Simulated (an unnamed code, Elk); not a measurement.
# MgRh: levels with and without spin–orbit coupling

```
Mg Rh
1.0
     3.08685    0.00000    0.00000
     0.00000    3.08685    0.00000
     0.00000    0.00000    3.08685
Mg Rh
1 1
Direct
  0.00000 0.00000 0.00000
  0.50000 0.50000 0.50000
```

Atoms are numbered in the order listed.

Structure from Materials Project entry mp-1172 (possibly hypothetical), not relaxed further.

Spin polarisation is left out, and whether a magnetic state lies lower isn't shown here.

Methods: DFT, PBE, all-electron APW+lo, Dirac cores, scalar-relativistic bands (Elk 11.2.3 with local patches); DFT, PBE, all-electron APW+lo, Dirac cores, scalar-relativistic bands with second-variational spin-orbit coupling (Elk 11.2.3 with local patches).

Settings: a Γ-centred 11×11×11 k mesh, Fermi–Dirac smearing of 0.0544 eV, R·Kmax = 8 on the mean sphere radius, lmax = 10, no spin polarisation; Elk's stock basis has no local orbital for empty d or f shells, so empty levels can lie too high; the unnamed code's LAPW agrees with Elk's plain run of this crystal in finding no gap (where the two part, Elk's levels and gaps are left out).

Levels between -6 and 4 eV, each run counted from its own valence-band top where it has a gap, else its Fermi level. Scalar levels are listed once for both spins; with the coupling every spinor state is counted. Levels near the edges of the range can cross them.

Task: At Γ (0.000, 0.000, 0.000) the scalar-relativistic levels are -2.93 (×2), -0.18 (×3). What are they with spin–orbit coupling?

Result: -2.96 (×4), -0.28 (×4), -0.03 (×2).

Task: At X (0.000, 0.500, 0.000) the scalar-relativistic levels are -4.16, -2.61, -2.42, -1.24 (×2), -0.04, 1.77. What are they with spin–orbit coupling?

Result: -4.17 (×2), -2.62 (×2), -2.45 (×2), -1.34 (×2), -1.19 (×2), -0.04 (×2), 1.76 (×2).

Task: At M (0.500, 0.500, 0.000) the scalar-relativistic levels are -3.90, -2.54, -1.09 (×2), 0.70 (×2), 0.73. What are they with spin–orbit coupling?

Result: -3.92 (×2), -2.58 (×2), -1.17 (×2), -1.04 (×2), 0.59 (×2), 0.72 (×2), 0.80 (×2).

Wall-clock times with 2 atoms in the input: unnamed code, 25 s on one thread of Arm Neoverse V1. The times give a sense of scale. Some hosts were shared with other jobs. The unnamed code was a development build.
